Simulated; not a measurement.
Cd2TeSe:

```
Te Cd Se
1.0
     4.49985    0.00000    0.00000
     0.00000    4.49985    0.00000
     0.00000    0.00000    6.32643
Te Cd Se
1 2 1
Direct
  0.00000 0.00000 0.50000
  0.00000 0.50000 0.23232
  0.50000 0.00000 0.76768
  0.50000 0.50000 0.00000
```

The cell comes from a database or a generator and needn't be the stable form of this composition.

Base run:

* Program: an electronic-structure code
* Functional: r2SCAN
* Potentials or basis: built-in PAW
* Cutoff: 500 eV (not typed: the program's choice for these potentials)
* k mesh: 6 × 6 × 4
* Occupations: fermi-dirac, width 0.05 eV
* Spin: no spin polarisation

Its results: band gap on the k mesh 0.92 eV, direct; pressure -0.1 GPa; largest force 0.006 eV/Å.

The run is repeated on the same cell with these changes: functional from r2SCAN to LDA; cutoff from 500 eV (not typed: the program's choice for these potentials) to 420 eV (not typed: the program's choice for these potentials). What comes out?

Band gap on the k mesh 0.20 eV, direct; pressure -3.0 GPa; largest force 0.032 eV/Å.

r2SCAN gives the wider gap, since meta-GGAs in the generalised Kohn-Sham scheme recover part of the derivative discontinuity.

Caveats: spin-orbit coupling is left out, which moves the levels of the heavy elements; the PAW data sets come from PBE, with cores solved anew for the run's functional, which leaves a small shift of forces and pressure.

Wall-clock times with 4 atoms in the input: LDA band structure, 44 s; r2SCAN band structure, 51 s. They ran on one thread of Intel Xeon at 2.3 GHz. Launch command: `dft run input.yaml --threads 1 --pin off --max-ram 3584MiB --backend cpu --events-out ev --progress --plain --runs-dir out`. Each time covers all that its run computed. The hosts were shared, so the times are rough. The program was a development build.
